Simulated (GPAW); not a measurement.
Runs of GPAW 26.7.0 on Ti3Al. It takes space group P-6m2 (No. 187, hexagonal). Conventional cell: a = 2.928 Å, b = 2.928 Å, c = 9.226 Å, α = 90.00°, β = 90.00°, γ = 120.00°. Around Ti (site symmetry 3m) lie 9 Ti at 2.86 to 2.93 Å and 3 Al at 2.86 Å. Around Ti (site symmetry -6m2) lie 12 Ti at 2.86 to 2.93 Å. Around Al (site symmetry -6m2) lie 6 Ti at 2.86 Å and 6 Al at 2.93 Å. The cell comes from a database or a generator and needn't be the stable form of this composition.

| task | level | cell | k mesh | optimizer | fmax | max steps | convergence | gap on the mesh (eV) | pressure (GPa) | relaxed volume (Å³/atom) | largest force (eV/Å) |
| --- | --- | --- | --- | --- | --- | --- | --- | --- | --- | --- | --- |
| relaxation of cell and atoms | PBEsol+D4 | relaxed | 8 × 8 × 2 | BFGS | 0.02 eV/Å | 60 | density=1e-05 forces=0.0001 | none | 0.2 | 16.35 | 0.01 |
| relaxation of cell and atoms | PBEsol+D3(BJ)+ATM | relaxed | 8 × 8 × 2 | BFGS | 0.02 eV/Å | 60 | density=1e-05 forces=0.0001 | none | 0.0 | (b) | 0.02 |
| single point | PBEsol | as given | 10 × 10 × 3 | - | - | - | - | none | -3.7 | - | 0.08 |
| relaxation of cell and atoms | PBEsol+D3 | relaxed | 8 × 8 × 2 | BFGS | 0.02 eV/Å | 60 | density=1e-05 forces=0.0001 | none | 0.0 | (a) | 0.02 |

Alike in all rows: potentials or basis PAW data sets generated in the run's folder for this functional, pw; no spin polarisation; cutoff (eV) 600; smearing fermi-dirac 0.05 eV.

Problem. Fill in the values left out.

Solution. (a) 16.00; (b) 15.96.

Caveats: the real-space grid changes only in steps as the cell moves (some runs); pairwise dispersion overbinds metals, which lowers pressure and volume (some runs).

A k mesh can miss the band edges.

A gap of «none» marks a metal or a gap under the smearing width.

Not every run made on this cell is shown here.

Cost: 4 timed runs behind this (inputs of 4 atoms) needed 68 to 92 s of wall time each, on one thread of AMD EPYC 9R45 (Zen 5) or Arm Neoverse V1. Among them: PBEsol+D3 cell relaxation, 68 s; PBEsol single point, 82 s; PBEsol+D4 cell relaxation, 92 s. Each time covers all that its run computed. The hosts were shared, so the times are rough.
